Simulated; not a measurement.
Single points with r2SCAN, PAW, spin-restricted, at the geometries given.

Task: Rank them by formation energy per atom at these unrelaxed geometries, against the elements' usual phases, most negative first.
A.
NaNbO3 (500 eV, 7×7×7 mesh on the cell that ran, as a rule the primitive one, fermi-dirac 0.1 eV)
```
Nb Na O
1.0
     3.98715    0.00000    0.00000
     0.00000    3.98715    0.00000
     0.00000    0.00000    3.98715
Nb Na O
1 1 3
Direct
  0.50000 0.50000 0.50000
  0.00000 0.00000 0.00000
  0.50000 0.50000 0.00000
  0.00000 0.50000 0.50000
  0.50000 0.00000 0.50000
```
B.
GaSe (500 eV, 8×8×2 mesh on the cell that ran, as a rule the primitive one, fermi-dirac 0.1 eV)
```cif
data_structure
_symmetry_space_group_name_H-M 'P6_3/mmc'
_symmetry_Int_Tables_number 194
_cell_length_a 3.7474
_cell_length_b 3.7474
_cell_length_c 15.9422
_cell_angle_alpha 90.000
_cell_angle_beta 90.000
_cell_angle_gamma 120.000
_cell_volume 193.89
loop_
_atom_site_label
_atom_site_type_symbol
_atom_site_symmetry_multiplicity
_atom_site_Wyckoff_symbol
_atom_site_fract_x
_atom_site_fract_y
_atom_site_fract_z
_atom_site_occupancy
Ga1 Ga 4 f 0.33333 0.66667 0.17700 1
Se1 Se 4 f 0.33333 0.66667 0.60000 1
```
C.
SiSe2 (500 eV, 6×6×6 mesh on the cell that ran, as a rule the primitive one, fermi-dirac 0.0476 eV)
```
Si Se
1.0
     0.00000    0.00000    5.89442
     5.09112   -3.00573    2.94721
     5.09112    3.00573   -2.94721
Si Se
2 4
Direct
  0.25000 0.00000 0.00000
  0.75000 0.00000 0.00000
  0.21700 0.90000 0.33400
  0.78300 0.10000 0.66600
  0.28300 0.33400 0.90000
  0.71700 0.66600 0.10000
```

Result: A (-2.70 eV), B (-0.67 eV), C (-0.51 eV).

Origins: NaNbO3, a database entry at a rescaled volume; SiSe2, a known structure type with other elements, at an estimated volume; GaSe, a database entry at a rescaled volume.

Time and hardware: 3 timed runs behind this (inputs of 5 to 8 atoms) needed 51 s to 1.8 min of wall time each, on one thread of Intel Xeon Platinum 8488C (Sapphire Rapids), where recorded. Launch command of the longest: `dft run input.yaml --threads 1 --pin off --max-ram 2560MiB --backend cpu --events-out ev --progress --plain --runs-dir out`. Some hosts were shared, and the program was a development build.
